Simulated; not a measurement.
**GaN (P6_3mc), random displacements**

All numbers below come from DFT PBE, scalar-relativistic, plane waves, PAW. The runs took a 420 eV cutoff, a Γ-centred 12×12×6 mesh and Gaussian smearing (0.05 eV). No spin polarisation. Energies are free energies at this smearing, counted from the undisturbed cell; pressure is positive in compression.

Zero of the scan (as given, not relaxed at this level):

```
CELL_PARAMETERS angstrom
3.18000 0.00000 0.00000
-1.59000 2.75396 0.00000
0.00000 0.00000 5.16600
ATOMIC_POSITIONS crystal
Ga 0.33333 0.66667 0.00000
Ga 0.66667 0.33333 0.50000
N 0.33333 0.66667 0.37500
N 0.66667 0.33333 0.87500
```

After a displacement of all atoms with no net shift, the run gives ΔE = 500.8 meV/atom; stress (xx, yy, zz, yz, xz, xy; compression positive) (42.66, 9.66, 3.28, -2.94, 2.58, -0.56) GPa; gap on the mesh 0.87 eV.

```
atom Fx (eV/Å) Fy Fz
 Ga1      1.601  -0.527  -1.259
 Ga2      1.999  -3.971   3.201
  N3     -2.362   3.867  -4.228
  N4     -1.237   0.631   2.285
```

Question: Which displacements (Å, in the unstrained cell) and strain were applied?

Answer:
```csv
atom,ux,uy,uz
Ga1,-0.16,0.03,0.06
Ga2,0.01,0.20,-0.14
N3,0.05,-0.12,0.22
N4,0.11,-0.11,-0.13
```
The cell is not strained.

Cost: 1 run of about 0.42 core-minutes, on Intel Xeon 6975P-C (Granite Rapids) (shared hosts).